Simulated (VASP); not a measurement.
Crystal: MoIr.

```xyz
4
Lattice="4.4290 0.0000 0.0000 0.0000 2.7520 0.0000 0.0000 0.0000 4.8040" Properties=species:S:1:pos:R:3 pbc="T T T"
Ir    3.3218    1.3760    1.5997
Ir    1.1073    1.3760    3.2043
Mo    3.3218    0.0000    4.0017
Mo    1.1073    0.0000    0.8023
```

| Item | Value |
| --- | --- |
| Program | VASP 6.6.1 |
| Task | single point |
| Functional | PBE |
| Potentials or basis | VASP PAW PBE potentials, release 64 (Ir, Mo_sv) |
| Cutoff | 520 eV |
| k mesh | 6 × 10 × 6 |
| Occupations | fermi-dirac, width 0.05 eV |
| Spin | no spin polarisation |

On this cell: pressure 7.6 GPa; largest force 0.664 eV/Å; band gap on the k mesh none (metal or under the smearing width).

The same run follows on a disturbed copy (atoms moved at random, drawn with an rms of 0.05 Å):

```
CELL_PARAMETERS angstrom
4.42900 0.00000 0.00000
0.00000 2.75200 0.00000
0.00000 0.00000 4.80400
ATOMIC_POSITIONS crystal
Ir 0.73858 0.47955 0.33510
Ir 0.23730 0.50553 0.67724
Mo 0.75391 0.00538 0.84197
Mo 0.24632 0.99688 0.16822
```

**Question.** What changes?

**Answer.** The energy (extrapolated to zero smearing) moves by +8.8 meV/atom; pressure 8.2 GPa; largest force 0.780 eV/Å; band gap on the k mesh none (metal or under the smearing width).

Forces on the atoms (eV/Å):
```
Ir   0.267  0.507 -0.275
Ir   0.576 -0.159  0.162
Mo  -0.580 -0.225 -0.470
Mo  -0.262 -0.123  0.584
```

Stress tensor (GPa, compression positive):
```
 7.66  0.07 -0.02
 0.07  8.14  0.83
-0.02  0.83  8.79
```

Of two timed runs behind this (PBE single point; inputs of 4 atoms), the shorter took 3.3 min of wall time and the longer 5.7 min, on one MPI rank of AMD EPYC 7R43 (Zen 3). Launch command: `mpirun -np 1 vasp_std > vasp.out`. The hosts were shared with other jobs, which can slow a run.
